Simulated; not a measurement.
## SiC with Fe replacing Si: field gradients at two levels of theory

Cell: a supercell of SiC (wurtzite type, P6_3mc) built from a structure deposited in the COD, with the ions relaxed around the defect (PBE).

```cif
data_structure
_symmetry_space_group_name_H-M 'P 1'
_symmetry_Int_Tables_number 1
_cell_length_a 6.1520
_cell_length_b 9.2280
_cell_length_c 10.0960
_cell_angle_alpha 90.000
_cell_angle_beta 90.000
_cell_angle_gamma 120.000
_cell_volume 496.37
loop_
_atom_site_label
_atom_site_type_symbol
_atom_site_fract_x
_atom_site_fract_y
_atom_site_fract_z
_atom_site_occupancy
Fe1 Fe 0.16707 0.22339 0.00441 1
Si2 Si 0.16664 0.22220 0.50148 1
Si3 Si 0.16708 0.55441 0.00167 1
Si4 Si 0.16638 0.55570 0.50243 1
Si5 Si 0.16866 0.89086 0.00176 1
Si6 Si 0.16690 0.88868 0.50256 1
Si7 Si 0.66620 0.22175 0.00192 1
Si8 Si 0.66658 0.22207 0.50271 1
Si9 Si 0.66602 0.55595 0.00139 1
Si10 Si 0.66752 0.55598 0.50237 1
Si11 Si 0.66580 0.88900 0.00140 1
Si12 Si 0.66586 0.88831 0.50261 1
Si13 Si 0.33284 0.11146 0.25286 1
Si14 Si 0.33391 0.11098 0.75272 1
Si15 Si 0.33284 0.44358 0.25261 1
Si16 Si 0.33415 0.44540 0.75271 1
Si17 Si 0.33305 0.77751 0.25157 1
Si18 Si 0.33257 0.77726 0.75362 1
Si19 Si 0.83422 0.11127 0.25271 1
Si20 Si 0.83220 0.11060 0.75273 1
Si21 Si 0.83296 0.44394 0.25137 1
Si22 Si 0.83334 0.44426 0.75276 1
Si23 Si 0.83359 0.77802 0.25147 1
Si24 Si 0.83357 0.77761 0.75301 1
C25 C 0.16658 0.22208 0.20156 1
C26 C 0.16662 0.22231 0.68943 1
C27 C 0.16661 0.55524 0.19018 1
C28 C 0.16570 0.55569 0.68946 1
C29 C 0.16711 0.88910 0.19023 1
C30 C 0.16615 0.88821 0.68966 1
C31 C 0.66630 0.22173 0.19041 1
C32 C 0.66742 0.22312 0.68924 1
C33 C 0.66683 0.55577 0.18999 1
C34 C 0.66812 0.55579 0.68946 1
C35 C 0.66620 0.88869 0.19002 1
C36 C 0.66573 0.88760 0.68982 1
C37 C 0.33429 0.11025 0.44137 1
C38 C 0.34011 0.10648 0.93656 1
C39 C 0.33481 0.44623 0.44132 1
C40 C 0.34339 0.45698 0.93593 1
C41 C 0.33292 0.77749 0.43974 1
C42 C 0.32985 0.77582 0.94104 1
C43 C 0.83090 0.11000 0.44135 1
C44 C 0.81811 0.10510 0.93658 1
C45 C 0.83319 0.44428 0.43942 1
C46 C 0.83329 0.44451 0.94024 1
C47 C 0.83377 0.77810 0.43966 1
C48 C 0.83607 0.77925 0.94043 1
```

Atoms are numbered from 1 in the order listed; like atoms form one site, named after its first atom.

First run. The numbers come from a DFT calculation (PBE, plane waves and PAW, scalar-relativistic, collinear spin, 420 eV cutoff, Γ-centred 4×3×2 k-points, Fermi–Dirac smearing 0.01 eV, cell charge -1). Start moments as typed (μB): 5 on each Fe, none on the rest. The program fits them to the shells of the files, so those used differ somewhat.

```csv
site,atom,V_zz (10²¹ V/m²),η,m (μB)
Fe,1,-3.76,0.98,2.94
Si3,3,-1.02,0.97,0.01
Si5,5,-1.02,0.82,0.01
Si7,7,-1.00,0.60,0.01
Si9,9,-1.20,0.52,0.01
Si11,11,-1.09,0.63,0.01
Si13,13,-1.22,0.55,0.01
Si14,14,-0.90,0.11,0.01
Si19,19,-1.24,0.55,0.01
Si20,20,-0.95,0.15,0.01
C38,38,-0.44,0.57,0.06
C40,40,-0.77,0.26,0.08
C44,44,-0.45,0.53,0.05
C48,48,0.33,0.94,0.01
```

Second run. The same atoms and settings, except that a Hubbard term is added (U = 4.0 eV on Fe d).

Question: Given the first result, estimate the second.

Answer: 

```tsv
site	atom	V_zz	η	change of V_zz	m (μB)
Fe	1	0.87	0.10	–	3.35
Si3	3	1.06	0.98	–	0.01
Si5	5	-1.14	0.86	-0.12	0.01
Si7	7	0.99	0.59	–	0.01
Si9	9	-1.23	0.57	-0.03	0.01
Si11	11	-1.21	0.65	-0.12	0.01
Si13	13	-1.26	0.50	-0.04	0.01
Si14	14	-0.99	0.13	-0.09	0.01
Si19	19	-1.27	0.50	-0.03	0.01
Si20	20	-1.03	0.15	-0.08	0.01
C38	38	-0.73	0.56	–	0.10
C40	40	-0.74	0.43	+0.03	0.07
C44	44	-0.76	0.40	-0.31	0.09
C48	48	0.37	0.76	+0.04	0.01
```

The largest change of V_zz along a kept axis is on C44, from -0.45 to -0.76. The whole tensor moves most on Fe, by 4.15 along its most changed direction. Where |V_zz| stays above 0.1 and the axes keep their order, η moves most on C48, from 0.94 to 0.76. On C32 (not in the table) V_xx and V_yy change places (or their axes turn by over 50°), so the two values of η hide a larger change. On Fe, Si3, Si7, C38 the largest principal value lies along another axis in the second run, so the two V_zz can't be compared directly. The table leaves out 34 of the 48 sites, with |V_zz| up to 1.34; their tensors move by 0.09 at most along any direction. The statements above cover all sites. The absolute magnetisation of the cell goes from 4.5 to 5.0 μB. Isomer shifts (Fe against α-Fe, from the density at the nucleus and a line fitted to measured compounds for each functional; the lines scatter by about 0.1 mm/s, so smaller changes between functionals mean little): Fe -0.17 → -0.28 mm/s. The first run finds no gap above 0.1 eV, the second does.

The defect repeats with the cell of 48 atoms, so it feels its images: sites between two images don't show the values beside a lone defect, and zeros or small values of η there can come from the images' arrangement. C and Si carry a gradient in the pure host already, so the values there aren't the defect's effect alone. A uniform background compensates the cell's charge. With these PAW files V_zz is typically within 2 to 3 % of all-electron values, but misses above 10 % occur on Fe.
For the first run: The defect cell has no gap above 0.1 eV on its mesh, so the values can hang on the smearing and the k-mesh.
For the second run: With a gap of 0.8 eV on this mesh, small gradients can still move by 0.1 × 10²¹ V/m² or more as the k-mesh gets denser.

Time and hardware: of two timed runs behind this (inputs of 48 atoms), the shorter took 2.8 min of wall time and the longer 7.1 min, on 4 threads of Arm Neoverse V2. Launch command: `dft run input.yaml --threads 4 --pin off --max-ram 8192MiB --backend cpu --events-out ev --progress --plain --runs-dir out`. The machines were shared with other jobs. The program was a development build.
